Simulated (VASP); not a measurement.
# GaP: on-the-fly training of a machine-learned force field

GaP, F-43m (no. 216), 24 atoms in the cell. PBE, machine-learned force field (on-the-fly training); PAW potentials Ga, P (PBE set).

Atoms in the training cell: 24; Temperature the field is meant for (K): 700; Ensemble of the training: NpT, Langevin, temperature ramp.

## Input

INCAR:
```
SYSTEM = GaP
PREC     = Normal         ! precision mode
ENCUT    = 340            ! plane-wave cutoff, eV
EDIFF    = 1E-6           ! SCF threshold, eV
ISMEAR   = 0              ! smearing method
SIGMA    = 0.05           ! smearing width, eV
ALGO     = Normal         ! electronic algorithm
LREAL    = Auto         
LASPH    = .TRUE.         ! aspherical terms in the spheres
NELM     = 80             ! most SCF steps
NELMIN   = 4            
LWAVE    = .FALSE.        ! write WAVECAR
LCHARG   = .FALSE.        ! write CHGCAR
GGA      = PE             ! functional
KPAR     = 4            
NCORE    = 2            
IBRION   = 0              ! ionic algorithm
NSW      = 4500           ! ionic steps
POTIM    = 2              ! step
TEBEG    = 210          
TEEND    = 910          
ISYM     = 0            
MDALGO   = 3            
LANGEVIN_GAMMA= 10 10        
ISIF     = 3              ! what is computed and relaxed
RANDOM_SEED= 258835 0 0   
LANGEVIN_GAMMA_L= 5            
PMASS    = 100          
ML_LMLFF = .TRUE.       
ML_MODE  = train        
NWRITE   = 0            
ML_MCONF = 600          
ML_MB    = 1200          
```

KPOINTS:
```
k-points
0
Monkhorst-Pack
  2 2 2
```

POSCAR:
```
GaP
1.0
    0.000000000000      5.450500000000      5.450500000000
    5.450500000000      0.000000000000      5.450500000000
    8.175750000000      8.175750000000      0.000000000000
Ga P
12 12
Direct
   -0.004242487070      0.001508481506     -0.006890849642
    0.004542561382     -0.003334895304      0.338642150367
    0.002843478961      0.005398837568      0.659011686619
   -0.014284980815      0.500708296137      0.011525109560
    0.015197688661      0.487035674595      0.334943722964
    0.002670650451      0.484524366812      0.664272005433
    0.496851493803     -0.004703764659     -0.001482361419
    0.493362650948      0.000148792868      0.337295258835
    0.493269575869     -0.011356247236      0.677243738547
    0.495061889068      0.503031989752     -0.003905411458
    0.507002422162      0.492580525373      0.328816894031
    0.493726562235      0.501912109478      0.663158460386
    0.374784822794      0.377689655501      0.240197877698
    0.391491516530      0.366396798184      0.580927530190
    0.381430028076      0.356442094178      0.914377074202
    0.364113723425      0.863997314591      0.257577723148
    0.380171817398      0.880418042599      0.578008269225
    0.379516187191      0.858386139975      0.919072199598
    0.880171354994      0.385776517189      0.240384385469
    0.888790124477      0.368276196547      0.591985857742
    0.871637438437      0.371684882056      0.925077957943
    0.880635445643      0.864999258346      0.256153238001
    0.877197193842      0.879509161460      0.581712783178
    0.877503962656      0.875164211956      0.913879208451
```

Commands:
```
cat potpaw_PBE.64/Ga/POTCAR potpaw_PBE.64/P/POTCAR > POTCAR
# POSCAR: the crystal's sites, moved at random by about 0.06 A along each axis
mpirun -np 8 vasp_std > vasp.out
cp ML_ABN ../ML_AB.train
cp ML_FFN ../ML_FF.train
```

## Result

- MD steps with a DFT calculation: 162
- MD steps: 4500
- Force error on the training data while learning (meV/Å): 29.0
- Energy error on the training data while learning (meV/atom): 1.896
- Last threshold of the force error (eV/Å): 0.0364

Errors on the training data as learning went on:

| MD step | Energy (meV/atom) | Forces (meV/Å) | Stress (kbar) |
|---|---|---|---|
| 1 | 0.275 | 46.3 | 220.46 |
| 5 | 0.113 | 113.8 | 0.82 |
| 8 | 0.172 | 64.8 | 0.78 |
| 12 | 0.142 | 45.2 | 1.26 |
| 21 | 0.137 | 43.3 | 1.68 |
| 302 | 0.868 | 23.2 | 3.32 |
| 770 | 1.090 | 21.2 | 3.45 |
| 1753 | 1.320 | 23.0 | 3.43 |
| 2219 | 1.375 | 23.3 | 3.47 |
| 2845 | 1.440 | 24.7 | 3.50 |
| 2947 | 1.481 | 25.6 | 3.47 |
| 3699 | 1.665 | 26.8 | 3.44 |
| 3967 | 1.819 | 28.4 | 3.43 |
| 4500 | 1.896 | 29.0 | 3.44 |

DFT calculations in each fifth of the run: 51, 14, 26, 33, 38.

ML_LOGFILE:
```
ML_LOGFILE 0.2.5

* MEMORY INFORMATION ********************

Estimated memory consumption for ML force field generation (MB):

Persistent allocations for force field  :    178.0
|
|-- CMAT for basis  :     25.9
|-- SINV for basis  :      6.5
|-- FMAT for basis  :    121.4
|-- DESC for basis  :      3.1
|-- DESC product matrix  :      3.3

Persistent allocations for ab initio data     :      1.3
|
|-- Ab initio data  :      1.3
|-- Ab initio data (new)  :      0.1

Temporary allocations for sparsification  :     62.4
|
|-- SVD matrices  :     62.3

Other temporary allocations  :     19.0
|
|-- Descriptors  :      3.8
|-- Regression  :     10.9
|-- Prediction  :      4.2

Total memory consumption  :    267.1

********************

* MACHINE LEARNING SETTINGS ********************

General settings
------------------------------------------------------------
Machine learning operation mode in strings (supertag)  :         train (I) ML_MODE
Machine learning operation mode  :             0     ML_ISTART
Machine learning force field type  :        kernel     ML_TYPE
Controls the verbosity of the output at each MD step when machine learning is used  :             1     ML_OUTPUT_MODE
[... 436 lines left out ...]

Program part                                         system clock (sec)       cpu time (sec)
---------------------------------------------------|--------------------|-------------------
Setup (file I/O, parameters,...)                   |              0.411 |              0.375
Descriptor and design matrix                       |             21.624 |             21.353
Sparsification of configurations                   |              3.005 |              2.973
Regression                                         |              5.068 |              4.987
Prediction                                         |             69.178 |             68.255
---------------------------------------------------|--------------------|-------------------
TOTAL                                              |             99.286 |             97.944

********************
```

Limits: These errors are on the data that the field was fitted to, not on fresh structures.

VASP 6.6.1 took 1803 s on 8 cores (Intel Xeon Platinum 8488C (Sapphire Rapids)), a shared host.
